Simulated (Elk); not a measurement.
# BiTe (Fm-3m) in Elk: a series of runs

The runs below take BiTe through equation of state, with LDA.

Program: Elk 11.2.3 (patched build). These are calculated values, not measurements. Logs are shortened: lines on timing, memory, paths and dates and some standing lists are left out, and cuts for length are marked.

**1. The crystal as given**

It takes space group Fm-3m (No. 225, cubic). Conventional cell: a = 6.470 Å, b = 6.470 Å, c = 6.470 Å, α = 90.00°, β = 90.00°, γ = 90.00°. Around Bi (site symmetry m-3m) lie 6 Te at 3.23 Å. Around Te (site symmetry m-3m) lie 6 Bi at 3.23 Å.

**2. Equation of state, LDA, 31.82 Å³/atom (volume scaled by 0.94)**

elk.in

```
tasks
  0

xctype
  3

rgkmax
  10.0

gmaxvr
  20.0

lmaxapw
  10

lmaxo
  8

nrmtscf
  1.5

nxlo
  2

lorbcnd
  .true.

nempty
  8

epspot
  1e-06

epsengy
  1e-05

maxscl
  120

stype
  3

swidth
  0.001837466

tforce
  .true.

sppath
  './'

avec
  0.00000000000 5.98846850622 5.98846850622
  5.98846850622 0.00000000000 5.98846850622
  5.98846850622 5.98846850622 0.00000000000

atoms
  2
  'Bi.in'
  1
  0.0000000000 0.0000000000 0.0000000000   0.000 0.000 0.000
  'Te.in'
  1
  0.5000000000 0.5000000000 0.5000000000   0.000 0.000 0.000

ngridk
  7 7 7
```

Bi.in

```
 'Bi'                                       : spsymb
 'bismuth'                                  : spname
  -83.0000                                  : spzn
   380947.9285                              : spmass
  0.219529E-06    2.8000    49.7254    700    : rminsp, rmt, rmaxsp, nrmt
  24                                        : nstsp
   1   0   1   2.00000  T                   : nsp, lsp, ksp, occsp, spcore
   2   0   1   2.00000  T
   2   1   1   2.00000  T
   2   1   2   4.00000  T
   3   0   1   2.00000  T
   3   1   1   2.00000  T
   3   1   2   4.00000  T
   3   2   2   4.00000  T
   3   2   3   6.00000  T
   4   0   1   2.00000  T
   4   1   1   2.00000  T
   4   1   2   4.00000  T
   4   2   2   4.00000  T
   4   2   3   6.00000  T
   4   3   3   6.00000  T
   4   3   4   8.00000  T
   5   0   1   2.00000  T
   5   1   1   2.00000  T
   5   1   2   4.00000  T
   5   2   2   4.00000  F
   5   2   3   6.00000  F
   6   0   1   2.00000  F
   6   1   1   1.00000  F
   6   1   2   2.00000  F
   1                                        : apword
    0.1500   0  F                           : apwe0, apwdm, apwve
   0                                        : nlx
   5                                        : nlorb
   0   2                                    : lorbl, lorbord
    0.1500   0  F                           : lorbe0, lorbdm, lorbve
    0.1500   1  F
   1   2                                    : lorbl, lorbord
    0.1500   0  F                           : lorbe0, lorbdm, lorbve
    0.1500   1  F
   2   2                                    : lorbl, lorbord
    0.1500   0  F                           : lorbe0, lorbdm, lorbve
    0.1500   1  F
   2   2                                    : lorbl, lorbord
    0.1500   0  F                           : lorbe0, lorbdm, lorbve
   -0.9498   0  T
   0   2                                    : lorbl, lorbord
    0.1500   0  F                           : lorbe0, lorbdm, lorbve
   -0.5393   0  T
```

Te.in

```
 'Te'                                       : spsymb
 'tellurium'                                : spname
  -52.0000                                  : spzn
   232600.5708                              : spmass
  0.277350E-06    2.6000    40.9670    600    : rminsp, rmt, rmaxsp, nrmt
  17                                        : nstsp
   1   0   1   2.00000  T                   : nsp, lsp, ksp, occsp, spcore
   2   0   1   2.00000  T
   2   1   1   2.00000  T
   2   1   2   4.00000  T
   3   0   1   2.00000  T
   3   1   1   2.00000  T
   3   1   2   4.00000  T
   3   2   2   4.00000  T
   3   2   3   6.00000  T
   4   0   1   2.00000  T
   4   1   1   2.00000  T
   4   1   2   4.00000  T
   4   2   2   4.00000  F
   4   2   3   6.00000  F
   5   0   1   2.00000  F
   5   1   1   2.00000  F
   5   1   2   2.00000  F
   1                                        : apword
    0.1500   0  F                           : apwe0, apwdm, apwve
   0                                        : nlx
   5                                        : nlorb
   0   2                                    : lorbl, lorbord
    0.1500   0  F                           : lorbe0, lorbdm, lorbve
    0.1500   1  F
   1   2                                    : lorbl, lorbord
    0.1500   0  F                           : lorbe0, lorbdm, lorbve
    0.1500   1  F
   2   2                                    : lorbl, lorbord
    0.1500   0  F                           : lorbe0, lorbdm, lorbve
    0.1500   1  F
   2   2                                    : lorbl, lorbord
    0.1500   0  F                           : lorbe0, lorbdm, lorbve
   -1.5022   0  T
   0   2                                    : lorbl, lorbord
    0.1500   0  F                           : lorbe0, lorbdm, lorbve
   -0.5594   0  T
```

Potentials or basis: APW+lo converged.

The run is started by

```
$ OMP_NUM_THREADS=2 elk
```

INFO.OUT:

```text
┌─────────────────────────┐
│ Elk code version 11.2.3 │
└─────────────────────────┘

All units are atomic (Hartree, Bohr, etc.)

┌─────────────────────────────────────────────────┐
│ Ground-state run starting from atomic densities │
└─────────────────────────────────────────────────┘

Lattice vectors :
   0.000000000       5.988468506       5.988468506
   5.988468506       0.000000000       5.988468506
   5.988468506       5.988468506       0.000000000

Reciprocal lattice vectors :
 -0.5246070260      0.5246070260      0.5246070260
  0.5246070260     -0.5246070260      0.5246070260
  0.5246070260      0.5246070260     -0.5246070260

Unit cell volume      :    429.5139814
Brillouin zone volume :   0.5775137113

Muffin-tin inner radius fraction :   0.1000000000E-01

Nuclei treated as point charges

Species : 1 (Bi)
 parameters loaded from : Bi.in
 name : bismuth
 nuclear charge    :   -83.00000000
 electronic charge :    83.00000000
 atomic mass :    380947.9285
 muffin-tin radius :    2.800000000
 number of radial points in muffin-tin :   1049
 inner part over the whole radius :   0.9974849821E-02
 number on inner part of muffin-tin    :    761
 approximate nuclear radius :   0.1052171418E-03
 number of mesh points to nuclear radius :    412
 atomic positions (lattice), magnetic fields (Cartesian) :
  1 :   0.00000000  0.00000000  0.00000000    0.00000000  0.00000000  0.00000000

Species : 2 (Te)
 parameters loaded from : Te.in
 name : tellurium
 nuclear charge    :   -52.00000000
 electronic charge :    52.00000000
 atomic mass :    232600.5708
 muffin-tin radius :    2.600000000
 number of radial points in muffin-tin :    897
 inner part over the whole radius :   0.9944717976E-02
 number on inner part of muffin-tin    :    646
 approximate nuclear radius :   0.8944870508E-04
 number of mesh points to nuclear radius :    338
 atomic positions (lattice), magnetic fields (Cartesian) :
  1 :   0.50000000  0.50000000  0.50000000    0.00000000  0.00000000  0.00000000

Total number of atoms per unit cell :    2
Total muffin-tin volume :    165.5744992
 ratio of muffin-tin to unit cell volume :   0.3854926880

Spin treatment :
 spin-unpolarised

Number of Bravais lattice symmetries :   48
Number of crystal symmetries         :   48
Crystal has inversion symmetry
Real symmetric eigensolver will be used

k-point grid :      7     7     7
k-point offset :    0.000000000       0.000000000       0.000000000
k-point set is reduced with full crystal symmetry group
Total number of k-points :       20

Muffin-tin radius times maximum |G+k| :    10.00000000
 using average radius
Maximum |G+k| for APW functions       :    3.703703704
Maximum (1/2)|G+k|²                   :    6.858710562
Maximum |G| for potential and density :    20.00000000
Constant for pseudocharge density :   14
 order of it for each species :   21  21
 order of it for pair densities of each species (exact exchange by exxq0 0: 23) :   20  18
Radial integration step length :    1

G-vector grid sizes :     54    54    54
Number of G-vectors :    58071

Maximum angular momentum used for
 APW functions            :   10
 outer part of muffin-tin :    8
 inner part of muffin-tin :    2

Total nuclear charge    :   -135.0000000
Total core charge       :    104.0000000
Total valence charge    :    31.00000000
Total excess charge     :    0.000000000
Total electronic charge :    135.0000000

Effective Wigner radius, rₛ :   0.9123993682

Number of empty states         :     16
Total number of valence states :     32
Total number of core states    :    104

Conduction state local-orbitals added automatically
Third-order local-orbitals added for an l without core states : F
Total number of local-orbitals :    224

Exchange-correlation functional :      3     0     0
 Perdew-Wang/Ceperley-Alder, Phys. Rev. B 45, 13244 (1992)
 gradient requirement :    0
 local density approximation (LDA)

Smearing type :    3
[... 16 lines left out ...]

Energies :
 Fermi                       :     0.10764075183100
[... 54 lines left out ...]
 muffin-tins (core leakage)
  species : 1 (Bi)
   atom 1                    :    81.10636366     (  0.7018146258E-03)
  species : 2 (Te)
   atom 1                    :    49.98646198     (  0.4169113081E-03)
 total in muffin-tins        :    131.0928256
 total calculated charge     :    134.9988331
 total charge                :    135.0000000
 error                       :   0.1166932100E-02

RMS change in Kohn-Sham potential (target) :   0.7148309559E-01 (  0.1000000000E-05)
Absolute change in total energy (target)   :   0.3238640273     (  0.1000000000E-04)

[... 13 loops left out; their totals and residuals stand in TOTENERGY.OUT and RMSDVS.OUT ...]

┌──────────────────┐
│ Loop number : 16 │
└──────────────────┘

Energies :
 Fermi                       :     0.24761094480601
 sum of occupied eigenvalues :     -17490.798062878
 electron kinetic            :      32405.291930795
 core electron kinetic       :      32087.542305329
 Coulomb                     :     -60209.019133800
 Coulomb potential           :     -49155.944083721
 nuclear-nuclear             :     -2228.8317991287
 electron-nuclear            :     -66838.388726084
 Madelung                    :     -35631.047091940
 xc potential                :     -740.14590995177
 exchange                    :     -543.89036373788
 correlation                 :     -13.736442293790
 electron entropic           :    -0.80495575880718E-03
 total energy                :     -28361.354813993

Density of states at Fermi energy :    81.45178400
 (states/Hartree/unit cell)

Estimated indirect band gap :   0.5235444773E-03
 from k-point 5 to k-point 8
Estimated direct band gap   :   0.9120729732E-03
 at k-point 8

Charges :
 core                        :    104.0000000
 valence                     :    31.00000000
 interstitial                :    3.896837433
 muffin-tins (core leakage)
  species : 1 (Bi)
   atom 1                    :    81.16787386     (  0.6796759353E-03)
  species : 2 (Te)
   atom 1                    :    49.93528870     (  0.4070210644E-03)
 total in muffin-tins        :    131.1031626
 total calculated charge     :    134.9988672
 total charge                :    135.0000000
 error                       :   0.1132753491E-02

RMS change in Kohn-Sham potential (target) :   0.5624126105E-08 (  0.1000000000E-05)
Absolute change in total energy (target)   :   0.2888307790E-05 (  0.1000000000E-04)

Convergence targets achieved

┌──────────────────┐
│ Loop number : 17 │
└──────────────────┘

Energies :
 Fermi                       :     0.24761094510734
 sum of occupied eigenvalues :     -17490.798062863
 electron kinetic            :      32405.291930857
 core electron kinetic       :      32087.542305361
 Coulomb                     :     -60209.019133797
 Coulomb potential           :     -49155.944083740
 nuclear-nuclear             :     -2228.8317991287
 electron-nuclear            :     -66838.388726090
 Madelung                    :     -35631.047091927
 xc potential                :     -740.14590998015
 exchange                    :     -543.89036373786
 correlation                 :     -13.736442293829
 electron entropic           :    -0.80495575844216E-03
 total energy                :     -28361.354813927

Density of states at Fermi energy :    81.45178395
 (states/Hartree/unit cell)

Estimated indirect band gap :   0.5235444997E-03
 from k-point 5 to k-point 8
Estimated direct band gap   :   0.9120730013E-03
 at k-point 8

Charges :
 core                        :    104.0000000
 valence                     :    31.00000000
 interstitial                :    3.896837432
 muffin-tins (core leakage)
  species : 1 (Bi)
   atom 1                    :    81.16787387     (  0.6796759380E-03)
  species : 2 (Te)
   atom 1                    :    49.93528870     (  0.4070210608E-03)
 total in muffin-tins        :    131.1031626
 total calculated charge     :    134.9988672
 total charge                :    135.0000000
 error                       :   0.1132753489E-02

┌──────────────────────────────┐
│ Self-consistent loop stopped │
└──────────────────────────────┘

Warning : core states of species 1 leak from the muffin-tin :   0.6796759380E-03

Warning : core states of species 2 leak from the muffin-tin :   0.4070210608E-03

Wrote STATE.OUT

Forces :
 species :    1 (Bi)
  atom :    1
   Hellmann-Feynman          :    -0.00000000   -0.00000000    0.00000000
   IBS                       :     0.00000000    0.00000000   -0.00000000
   total force               :     0.00000000    0.00000000    0.00000000
   total magnitude           :     0.00000000
 species :    2 (Te)
  atom :    1
   Hellmann-Feynman          :    -0.00000000    0.00000000   -0.00000000
   IBS                       :     0.00000000   -0.00000000    0.00000000
   total force               :    -0.00000000   -0.00000000   -0.00000000
   total magnitude           :     0.00000000
```

Wall time 33 s (2 threads of Arm Neoverse V2, shared host); peak memory 0.23 GiB.

What came out:

| Quantity | Value |
| --- | --- |
| Free energy | -771751.7803 eV |
| Band gap on the k mesh | none (metal or under the smearing width) |
| Density of states at the Fermi level | 2.99 states/eV per cell |

Caveat: spin-orbit coupling is left out, which moves the levels of the heavy elements; some core charge leaks from the spheres.

**3. Equation of state, LDA, 32.50 Å³/atom (volume scaled by 0.96)**

elk.in: that of step 2 with these lines changed.

```diff
@@ -52,5 +52,5 @@
 avec
-  0.00000000000 5.98846850622 5.98846850622
-  5.98846850622 0.00000000000 5.98846850622
-  5.98846850622 5.98846850622 0.00000000000
+  0.00000000000 6.03064220917 6.03064220917
+  6.03064220917 0.00000000000 6.03064220917
+  6.03064220917 6.03064220917 0.00000000000
```

Bi.in is that of step 2.

Te.in is that of step 2.

Potentials or basis: APW+lo converged.

The run is started by

```
$ OMP_NUM_THREADS=2 elk
```

It took 34 s on 2 threads of Arm Neoverse V2, shared host; peak memory 0.23 GiB.

It converged, with:

```
Free energy                          : -771751.7800 eV
Band gap on the k mesh               : none (metal or under the smearing width)
Density of states at the Fermi level : 2.98 states/eV per cell
```

Caveat: spin-orbit coupling is left out, which moves the levels of the heavy elements; some core charge leaks from the spheres.

**4. Equation of state, LDA, 33.18 Å³/atom (volume scaled by 0.98)**

elk.in: that of step 3 with these lines changed.

```diff
@@ -52,5 +52,5 @@
 avec
-  0.00000000000 6.03064220917 6.03064220917
-  6.03064220917 0.00000000000 6.03064220917
-  6.03064220917 6.03064220917 0.00000000000
+  0.00000000000 6.07223415936 6.07223415936
+  6.07223415936 0.00000000000 6.07223415936
+  6.07223415936 6.07223415936 0.00000000000
```

Bi.in is that of step 3.

Te.in is that of step 3.

The run is started by

```
$ OMP_NUM_THREADS=2 elk
```

Run time: 35 s. Hardware: 2 threads of Arm Neoverse V2, shared host; peak memory 0.24 GiB.

Results (log left out):

```
Free energy                          : -771751.7704 eV
Band gap on the k mesh               : none (metal or under the smearing width)
Density of states at the Fermi level : 2.93 states/eV per cell
```

Caveat: spin-orbit coupling is left out, which moves the levels of the heavy elements; some core charge leaks from the spheres.

**5. Equation of state, LDA, 33.86 Å³/atom**

elk.in: that of step 4 with these lines changed.

```diff
@@ -52,5 +52,5 @@
 avec
-  0.00000000000 6.07223415936 6.07223415936
-  6.07223415936 0.00000000000 6.07223415936
-  6.07223415936 6.07223415936 0.00000000000
+  0.00000000000 6.11326401316 6.11326401316
+  6.11326401316 0.00000000000 6.11326401316
+  6.11326401316 6.11326401316 0.00000000000
```

Bi.in is that of step 4.

Te.in is that of step 4.

The run is started by

```
$ OMP_NUM_THREADS=2 elk
```

It took 36 s on 2 threads of Arm Neoverse V2, shared host; peak memory 0.24 GiB.

It converged, with:

| Quantity | Value |
| --- | --- |
| Free energy | -771751.7522 eV |
| Band gap on the k mesh | none (metal or under the smearing width) |
| Density of states at the Fermi level | 2.84 states/eV per cell |

Caveat: spin-orbit coupling is left out, which moves the levels of the heavy elements; some core charge leaks from the spheres.

**6. Equation of state, LDA, 34.53 Å³/atom (volume scaled by 1.02)**

elk.in: that of step 5 with these lines changed.

```diff
@@ -52,5 +52,5 @@
 avec
-  0.00000000000 6.11326401316 6.11326401316
-  6.11326401316 0.00000000000 6.11326401316
-  6.11326401316 6.11326401316 0.00000000000
+  0.00000000000 6.15375038514 6.15375038514
+  6.15375038514 0.00000000000 6.15375038514
+  6.15375038514 6.15375038514 0.00000000000
```

Bi.in is that of step 5.

Te.in is that of step 5.

Potentials or basis: APW+lo converged.

The run is started by

```
$ OMP_NUM_THREADS=2 elk
```

Run time: 37 s. Hardware: 2 threads of Arm Neoverse V2, shared host; peak memory 0.24 GiB.

Results (log left out):

* Free energy: -771751.7266 eV
* Band gap on the k mesh: none (metal or under the smearing width)
* Density of states at the Fermi level: 2.74 states/eV per cell

Caveat: spin-orbit coupling is left out, which moves the levels of the heavy elements; some core charge leaks from the spheres.

**7. Equation of state, LDA, 35.21 Å³/atom (volume scaled by 1.04)**

elk.in: that of step 6 with these lines changed.

```diff
@@ -52,5 +52,5 @@
 avec
-  0.00000000000 6.15375038514 6.15375038514
-  6.15375038514 0.00000000000 6.15375038514
-  6.15375038514 6.15375038514 0.00000000000
+  0.00000000000 6.19371092305 6.19371092305
+  6.19371092305 0.00000000000 6.19371092305
+  6.19371092305 6.19371092305 0.00000000000
```

Bi.in is that of step 6.

Te.in is that of step 6.

The run is started by

```
$ OMP_NUM_THREADS=2 elk
```

It took 38 s on 2 threads of Arm Neoverse V2, shared host; peak memory 0.25 GiB.

It converged, with:

| Property | Result |
| --- | --- |
| Free energy | -771751.6944 eV |
| Band gap on the k mesh | none (metal or under the smearing width) |
| Density of states at the Fermi level | 2.63 states/eV per cell |

Caveat: spin-orbit coupling is left out, which moves the levels of the heavy elements; some core charge leaks from the spheres.

**8. Equation of state, LDA, 35.89 Å³/atom (volume scaled by 1.06)**

elk.in: that of step 7 with these lines changed.

```diff
@@ -52,5 +52,5 @@
 avec
-  0.00000000000 6.19371092305 6.19371092305
-  6.19371092305 0.00000000000 6.19371092305
-  6.19371092305 6.19371092305 0.00000000000
+  0.00000000000 6.23316237461 6.23316237461
+  6.23316237461 0.00000000000 6.23316237461
+  6.23316237461 6.23316237461 0.00000000000
```

Bi.in is that of step 7.

Te.in is that of step 7.

The run is started by

```
$ OMP_NUM_THREADS=2 elk
```

It took 38 s on 2 threads of Arm Neoverse V2, shared host; peak memory 0.26 GiB.

Results (log left out):

```yaml
Free_energy: -771751.6561 eV
Band_gap_on_the_k_mesh: none (metal or under the smearing width)
Density_of_states_at_the_Fermi_level: 2.53 states/eV per cell
```

Caveat: spin-orbit coupling is left out, which moves the levels of the heavy elements; some core charge leaks from the spheres.

**9. Equation of state, LDA**

Potentials or basis: APW+lo converged.

No new run: the results of the series are fitted here.

Results:

```
Equilibrium volume                      : 32.14 Å³/atom
Bulk modulus                            : 56 GPa
Pressure derivative of the bulk modulus : 4.4
```

Energy against volume, from the lowest point:
```tsv
volume (Å³/atom)	energy (meV/atom)
31.824	0.00
32.501	0.17
33.178	4.97
33.855	14.03
34.532	26.86
35.209	42.93
35.886	62.11
```

Caveat: spin-orbit coupling is left out, which moves the levels of the heavy elements. LDA usually gives volumes a few per cent too small.
